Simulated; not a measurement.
## ZnBr2, space group C2/m: a G0W0 quasiparticle calculation, step by step

Program: the Python package of the program (0.2.0).

The script reads `znbr2.vasp`:
```text
ZnBr2
1.0
   3.16046988   -2.14053195    0.00000000
   3.16046988    2.14053195    0.00000000
  -1.24067018    0.00000000    6.95584323
Zn Br
1 2
Direct
   0.00000000    0.00000000    0.00000000
   0.26661300    0.26661300    0.79160300
   0.73338700    0.73338700    0.20839700
```

Notebook, run cell by cell (the value of a cell's last expression is shown):

In [1]:
```python
import dft as az
from ase.io import read
```

In [2]:
```python
atoms = read("znbr2.vasp", format="vasp")
structure = az.Crystal.from_ase(atoms)
```

In [3]:
```python
model = (
    structure.calculation()
    .kpoints(3, 3, 2)
    .functional("PBEsol")
    .scf(max_iterations=100, extra_bands=12)
    .occupations("fixed")
    .gw(empty_bands=40, screening_cutoff=120, quasiparticle_bands=("v1", "c1"))
)
events = []
outcome = model.session().plan().execute(on_event=events.append, runs_dir="gw_run")
gw = next(e["data"] for e in events if e["event"] == "gw_qp")
top = gw["frontier_bands"]["highest_filled_band"]
print(" k band    E_KS   Sigma_x  Sigma_c     Vxc      Z    E_QP (eV)")
for qp in gw["qp"]:
    print(f"{qp['ik']:2d} {qp['band']:4d} {qp['eps_ks_ev']:7.3f} {qp['sigma_x_ev']:9.3f} {qp['sigma_c_at_ks_ev']:8.3f} {qp['vxc_ev']:8.3f} {qp['z']:6.3f} {qp['e_qp_ev']:8.3f}")
for key, label in (("eps_ks_ev", "Kohn-Sham"), ("e_qp_ev", "G0W0")):
    filled = max(qp[key] for qp in gw["qp"] if qp["band"] <= top)
    empty = min(qp[key] for qp in gw["qp"] if qp["band"] > top)
    print(f"{label} gap on the mesh: {empty - filled:.3f} eV")
print("static dielectric eigenvalues (RPA, this mesh):", [round(e, 3) for e in gw["screening"][0]["eps_tensor_eigenvalues"]])
```
```text
DeckWarning: basis.ecutwfc = 420 eV, auto-derived from the records' recommended cutoffs: set by Zn (normal level)
 k band    E_KS   Sigma_x  Sigma_c     Vxc      Z    E_QP (eV)
 0   13   1.317   -19.984    2.903  -16.316  0.790    0.716
 0   14   4.446    -8.964   -2.707  -13.207  0.822    5.699
 1   13   1.317   -22.709    3.076  -18.770  0.788    0.644
 1   14   5.095   -10.490   -2.705  -15.082  0.814    6.612
 2   13   1.335   -22.194    3.017  -18.339  0.789    0.678
 2   14   5.428   -10.128   -2.753  -14.915  0.811    7.058
 3   13   1.363   -22.304    3.011  -18.465  0.789    0.713
 3   14   5.263    -9.555   -2.743  -14.218  0.814    6.806
 4   13   1.122   -21.396    3.009  -17.491  0.790    0.420
 4   14   5.140    -9.336   -2.714  -13.939  0.814    6.659
 5   13   0.905   -20.701    2.998  -16.738  0.790    0.150
 5   14   5.242    -9.603   -2.733  -14.296  0.812    6.814
 6   13   0.899   -21.448    3.023  -17.438  0.790    0.127
 6   14   5.617   -10.076   -2.715  -14.860  0.810    7.271
 7   13   1.039   -21.780    3.032  -17.819  0.789    0.312
 7   14   5.648   -10.297   -2.713  -15.122  0.809    7.332
Kohn-Sham gap on the mesh: 3.084 eV
G0W0 gap on the mesh: 4.984 eV
static dielectric eigenvalues (RPA, this mesh): [2.63, 4.304, 4.752]
```

What to keep in mind:
- These settings explore the input space; cutoff and mesh may be short of convergence.
- Energy and stress may still move on a finer k-point mesh.
- This cell is a computed structure, which may not be the phase found in nature.
- Warnings are shown shortened and without file and line.
- Mesh, empty bands and screening cutoff are small, so the quasiparticle gap isn't converged, and it is read on the mesh points alone. Spin-orbit coupling is left out, which matters for heavy elements.
- Wall time of the script: 12 s on 1 thread of Arm Neoverse V2, on a shared host, peak memory 0.46 GiB.

(Lines on the test bed's own set-up are left out of the output.)
